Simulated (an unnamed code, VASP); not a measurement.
**MoS2 in two plane-wave programs**

Aim: how closely do two programs agree when they are given the same cell, functional and k mesh? The cell is taken from a series of runs on this material, whose earlier steps may have relaxed, scaled, displaced or heated it; both programs get it as it stands.

Main program and level: unnamed code; plane waves, with VASP 6.6.1 beside it; LDA.

## (1) The structure

The cell holds 9 atoms: 6 S and 3 Mo. Cell: a = 3.171 Å, b = 3.171 Å, c = 30.287 Å, α = 90.0°, β = 90.0°, γ = 120.0°. It derives from MoS2. As first built, before any earlier steps moved the atoms or strained the cell (in the runner's words): kind sheets cut from a layered crystal; sheets 3. Vacuum lies along c.

## (2) VASP: single point, LDA

A single point takes one fixed geometry, so differences don't come from the geometry; what else differs is listed under the comparison.

Lines of VASP's logs that name or quote its potential files are left out.

INCAR

```
SYSTEM = MoS2
PREC = Accurate
ENCUT = 400
EDIFF = 1E-06
NELM = 120
ISMEAR = -1
SIGMA = 0.02
LREAL = .FALSE.
ALGO = Normal
GGA = PW92
NBANDS = 48
LASPH = .TRUE.
LORBIT = 11
LWAVE = .FALSE.
LCHARG = .FALSE.
ISIF = 2
GGA_COMPAT = .FALSE.
KPAR = 2
```

POSCAR

```
MoS2
1.0
    3.1709999998      0.0000000000      0.0000000000
   -1.5854999999      2.7461665552      0.0000000000
    0.0000000000      0.0000000000     30.2874916668
S Mo
6 3
Direct
    0.6666666667      0.3333333334      0.7355641240
    0.3333333334      0.6666666667      0.6331477900
    0.0000000001      0.0000000000      0.5511813047
    0.6666666667      0.3333333334      0.4488186953
    0.3333333334      0.6666666667      0.3668522100
    0.0000000001      0.0000000000      0.2644358760
    0.0000000001      0.0000000000      0.6844235600
    0.3333333334      0.6666666667      0.5000000000
    0.6666666667      0.3333333334      0.3155764400
```

KPOINTS

```
Automatic mesh
0
Gamma
12 12 1
0 0 0
```

PAW data sets: S and Mo_sv (LDA family, release 64).

The run is started by

```sh
$ mpirun -np 2 vasp_std
```

Numbers of over 12 decimals in the logs are rounded to 6 here.

What it wrote:

```text
[banner, memory and clock lines left out]
running    2 mpi-ranks, on    1 nodes
 distrk:  each k-point on    1 cores,    2 groups
 distr:  one band on    1 cores,    1 groups

 POSCAR found type information on POSCAR S Mo
 POSCAR found :  2 types and       9 ions
|                                                                             |
|               ----> ADVICE to this user running VASP <----                  |
|                                                                             |
|     You enforced a specific xc type in the INCAR file but a different       |
|     [... a line on the potential file left out ...]
|     I HOPE YOU KNOW WHAT YOU ARE DOING!                                     |
|                                                                             |

 LDA part: xc-table for (Slater(with rela. corr.)+PW92), standard interpolation
 POSCAR, INCAR and KPOINTS ok, starting setup
 FFT: planning ... GRIDC
 FFT: planning ... GRID_SOFT
 FFT: planning ... GRID
 WAVECAR not read
 entering main loop
       N       E                     dE             d eps       ncg     rms          rms(c)
DAV:   1     0.592435458087E+03    0.59244E+03   -0.38300E+04  2272   0.118E+03
DAV:   2    -0.318014103947E+02   -0.62424E+03   -0.60563E+03  2168   0.338E+02
DAV:   3    -0.737053798559E+02   -0.41904E+02   -0.40186E+02  2272   0.762E+01
DAV:   4    -0.752680582645E+02   -0.15627E+01   -0.15496E+01  2328   0.144E+01
DAV:   5    -0.753259881643E+02   -0.57930E-01   -0.57886E-01  2456   0.263E+00    0.428E+01
DAV:   6    -0.722604673195E+02    0.30655E+01   -0.29398E+01  2104   0.268E+01    0.166E+01
DAV:   7    -0.718502694645E+02    0.41020E+00   -0.17816E+01  2064   0.211E+01    0.122E+01
DAV:   8    -0.707093032136E+02    0.11410E+01   -0.36190E+00  2128   0.978E+00    0.361E+00
DAV:   9    -0.707676322380E+02   -0.58329E-01   -0.50738E-01  2400   0.296E+00    0.189E+00
DAV:  10    -0.707530554620E+02    0.14577E-01   -0.48108E-01  2312   0.283E+00    0.132E+00
DAV:  11    -0.707172377410E+02    0.35818E-01   -0.12076E-01  2320   0.178E+00    0.446E-01
DAV:  12    -0.707174646574E+02   -0.22692E-03   -0.18640E-02  2072   0.603E-01    0.356E-01
DAV:  13    -0.707172280809E+02    0.23658E-03   -0.20068E-03  2136   0.202E-01    0.102E-01
DAV:  14    -0.707172481319E+02   -0.20051E-04   -0.46160E-04  2336   0.107E-01    0.788E-02
[...]
DAV:  21    -0.707178422907E+02   -0.82560E-05   -0.43865E-07  1304   0.238E-03    0.451E-03
DAV:  22    -0.707178526149E+02   -0.10324E-04   -0.91515E-07  1336   0.272E-03    0.248E-03
DAV:  23    -0.707178577791E+02   -0.51641E-05   -0.21787E-07  1232   0.190E-03    0.148E-03
DAV:  24    -0.707178619435E+02   -0.41644E-05   -0.42832E-07  1320   0.143E-03    0.159E-03
DAV:  25    -0.707178638392E+02   -0.18957E-05   -0.53540E-08  1152   0.788E-04    0.546E-04
DAV:  26    -0.707178680994E+02   -0.42602E-05   -0.14739E-07  1200   0.803E-04    0.507E-04
DAV:  27    -0.707178691363E+02   -0.10368E-05   -0.35408E-08  1136   0.455E-04    0.510E-04
DAV:  28    -0.707178700462E+02   -0.90987E-06   -0.35403E-08  1144   0.318E-04
   1 F= -.70717870E+02 E0= -.70715549E+02  d E =-.464231E-02
```

OUTCAR, selected parts (step 2):

```text
ion  position               nearest neighbor table
   1  0.667  0.333  0.736-   7 2.40   7 2.40   7 2.40
   2  0.333  0.667  0.633-   7 2.40   7 2.40   7 2.40
   3  0.000  0.000  0.551-   8 2.40   8 2.40   8 2.40
   4  0.667  0.333  0.449-   8 2.40   8 2.40   8 2.40
   5  0.333  0.667  0.367-   9 2.40   9 2.40   9 2.40
   6  0.000  0.000  0.264-   9 2.40   9 2.40   9 2.40
   7  0.000  0.000  0.684-   1 2.40   1 2.40   1 2.40   2 2.40   2 2.40   2 2.40
   8  0.333  0.667  0.500-   3 2.40   4 2.40   4 2.40   3 2.40   4 2.40   3 2.40
   9  0.667  0.333  0.316-   6 2.40   6 2.40   6 2.40   5 2.40   5 2.40   5 2.40

  LATTYP: Found a hexagonal cell.
 ALAT       =     3.1709999998
 C/A-ratio  =     9.5514007155

 Subroutine GETGRP returns: Found 12 space group operations
 (whereof  6 operations were pure point group operations)

The static configuration has the point symmetry C_3v.
 The point group associated with its full space group is D_3d.

 Found     19 irreducible k-points:

   k-points           NKPTS =     19   k-points in BZ     NKDIM =     19   number of bands    NBANDS=     48

   dimension x,y,z NGX =    24 NGY =   24 NGZ =  200
   dimension x,y,z NGXF=    48 NGYF=   48 NGZF=  400

   ENCUT  =  400.0 eV  29.40 Ry    5.42 a.u.   5.17  5.17 49.39*2*pi/ulx,y,z

   NELECT =      78.0000    total number of electrons

 k-points in reciprocal lattice and weights: Automatic mesh
   0.00000000  0.00000000  0.00000000       0.007
   0.08333333  0.00000000  0.00000000       0.042
   0.16666667  0.00000000  0.00000000       0.042
   0.25000000  0.00000000  0.00000000       0.042
   0.33333333 -0.00000000  0.00000000       0.042
   0.41666667 -0.00000000  0.00000000       0.042
   0.50000000  0.00000000  0.00000000       0.021
   0.08333333  0.08333333  0.00000000       0.042
   0.16666667  0.08333333  0.00000000       0.083
[...]
0.33333333  0.25000000  0.00000000       0.083
   0.33333333  0.33333333  0.00000000       0.014

 average (electrostatic) potential at core
       1 -90.0035       2 -90.0910       3 -90.0613       4 -90.0613       5 -90.0910
       6 -90.0035       7 -79.9277       8 -79.8802       9 -79.9277

 E-fermi :   2.4958

 k-point     1 :       0.0000    0.0000    0.0000
  band No.  band energies     occupation
    ...
     40       2.2599      1.99998
     41       2.2599      1.99998
     42       2.3554      1.99821
     43       2.3799      1.99393
     44       2.3799      1.99393
     45       2.7190      0.00003
     46       5.7095      0.00000
     47       5.7095      0.00000
     48       5.8525      0.00000

 k-point     2 :       0.0833    0.0000    0.0000
  band No.  band energies     occupation
    ...
     35       1.1329      2.00000
     36       1.2035      2.00000
     37       1.4423      2.00000
     38       1.9179      2.00000
     39       1.9812      2.00000
     40       2.5289      0.32032
     41       2.5463      0.14822
     42       2.6548      0.00070
     43       2.7740      0.00000
     44       2.8165      0.00000
    ...

 k-point     3 :       0.1667    0.0000    0.0000
  band No.  band energies     occupation
    ...
     35       0.7404      2.00000
     36       0.9443      2.00000
     37       1.3404      2.00000
     38       1.5311      2.00000
     39       1.6966      2.00000
     40       2.7505      0.00001
     41       2.9586      0.00000
     42       3.0835      0.00000
     43       3.1009      0.00000
     44       3.2522      0.00000
    ...

  Total       -3.5092748     -3.5092748      3.0720152      0.0000000     -0.0000000     -0.0000000
  in kB      -21.3177586    -21.3177586     18.6615419      0.0000000     -0.0000000     -0.0000000
  external PRESSURE =      -7.9913251 kB  Pullay stress =       0.0000000 kB

  energy-cutoff  :      400.00
  volume of cell :      263.75
      direct lattice vectors                 reciprocal lattice vectors
     3.171000000  0.000000000  0.000000000     0.315357931  0.182071987  0.000000000
    -1.585500000  2.746166555  0.000000000     0.000000000  0.364143973  0.000000000
     0.000000000  0.000000000 30.287491667     0.000000000  0.000000000  0.033016930

 POSITION                                       TOTAL-FORCE (eV/Angst)
 -----------------------------------------------------------------------------------
      1.58550      0.91539     22.27839        -0.000000      0.000000      0.131092
      0.00000      1.83078     19.17646        -0.000000     -0.000000      0.029897
      0.00000      0.00000     16.69390        -0.000000      0.000000     -0.006107
      1.58550      0.91539     13.59359        -0.000000     -0.000000      0.006107
      0.00000      1.83078     11.11103         0.000000      0.000000     -0.029897
      0.00000      0.00000      8.00910         0.000000     -0.000000     -0.131092
      0.00000      0.00000     20.72947         0.000000     -0.000000      0.112998
      0.00000      1.83078     15.14375         0.000000      0.000000     -0.000000
      1.58550      0.91539      9.55802        -0.000000      0.000000     -0.112998
 -----------------------------------------------------------------------------------
    total drift:                               -0.000001     -0.000001      0.000000

  FREE ENERGIE OF THE ION-ELECTRON SYSTEM (eV)
  ---------------------------------------------------
  free  energy   TOTEN  =       -70.7178700462 eV

  energy  without entropy=      -70.7132277398  energy(sigma->0) =      -70.71554889

 total charge
# of ion       s       p       d       tot
------------------------------------------
    1        1.364   2.324   0.000   3.688
    2        1.370   2.313   0.000   3.683
    3        1.368   2.316   0.000   3.684
    4        1.368   2.316   0.000   3.684
    5        1.370   2.313   0.000   3.683
    6        1.364   2.324   0.000   3.688
    7        2.302   6.227   3.967  12.496
    8        2.300   6.226   3.975  12.501
    9        2.302   6.227   3.967  12.496
--------------------------------------------------
tot         15.107  32.588  11.908  59.604

[... 3 further parts left out ...]
```

(Continued in part 2 of 2.)

[Lines on the potential files, build, host, timing and source positions are cut from VASP's logs without a mark.]

[Logs are printed without paths, hosts, clocks, repeated set-up lines and the standing remarks that a program may print on its own settings, such as how far it seeks lower states.]

[Hosts, paths, dates, database ids (printed as entryN), source tags and the programs' standing remarks are cut or masked in the printed files.]

[VASP runs that did not converge can be left out without a line of their own.]
